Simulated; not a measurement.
Simulated. Plane-wave DFT: natural occupations of the f shells on orthogonalised atomic orbitals at the end of the run, rising, by spin; atoms or cell relaxed as the task says.

```
cell
1.0
    -2.5779   -4.4651    0.0000
     5.1558    0.0000    0.0000
     0.0000    0.0000   10.3544
Li Pr Sr Al F
2 1 1 2 12
Direct
  0.3332 0.6664 0.2549
  0.6668 0.3336 0.7451
  0.0000 0.0000 0.0000
  0.0000 0.0000 0.5000
  0.6664 0.3331 0.2533
  0.3336 0.6669 0.7467
  0.9695 0.3569 0.1509
  0.3558 0.9698 0.6470
  0.0305 0.3861 0.6471
  0.6143 0.6446 0.6470
  0.3857 0.3554 0.3530
  0.6423 0.6122 0.1509
  0.3871 0.0299 0.1509
  0.9695 0.6139 0.3529
  0.3577 0.3878 0.8491
  0.6442 0.0302 0.3530
  0.0305 0.6431 0.8491
  0.6129 0.9701 0.8491
```

Starting moments (μB): Pr 2; others 0.

cell charge: 1 e
spin: collinear
scf start: searched state
lower state search: off
functional: PBE
wave cutoff: 420 eV
k mesh: 3, 3, 2
k shift: 0, 0, 0.5 mesh steps
gaussian smearing: 0.02 eV
task: relax atoms

How are the f shells occupied at the end?



```
shell atom  shell element  shell spin  shell occupation 1 (e)  shell occupation 2 (e)  shell occupation 3 (e)  shell occupation 4 (e)  shell occupation 5 (e)  shell occupation 6 (e)  shell occupation 7 (e)
         3             Pr          up                       0                    0.02                    0.04                    0.05                    0.05                    0.99                    0.99
         3             Pr        down                       0                    0.01                    0.01                    0.02                    0.03                    0.04                    0.04
```

Caveats: 4f shell without a U, which puts 4f levels too near the Fermi level; occupations loosely converged; open f or d shells may hold a state above the lowest; the supercell is small; a known weakness of the program can leave open 4f or 5f shells on a higher state.

Cost: 5 timed runs behind this needed 0.99 s to 3.5 min of wall time each (median 32 s), on 8 threads of Arm Neoverse V1. Of these: PBE single point (18 atoms), 0.99 s; PBE cell relaxation (18 atoms), 32 s; PBE relaxation (18 atoms), 35 s; PBE phonon run, 3.5 min. Launch command: `dft run input.yaml --threads 8 --pin off --max-ram 14336MiB --backend cpu --events-out ev --progress --plain --runs-dir out`. Each time covers all that its run computed. The hosts were shared, so the times are rough. The program was a development build.
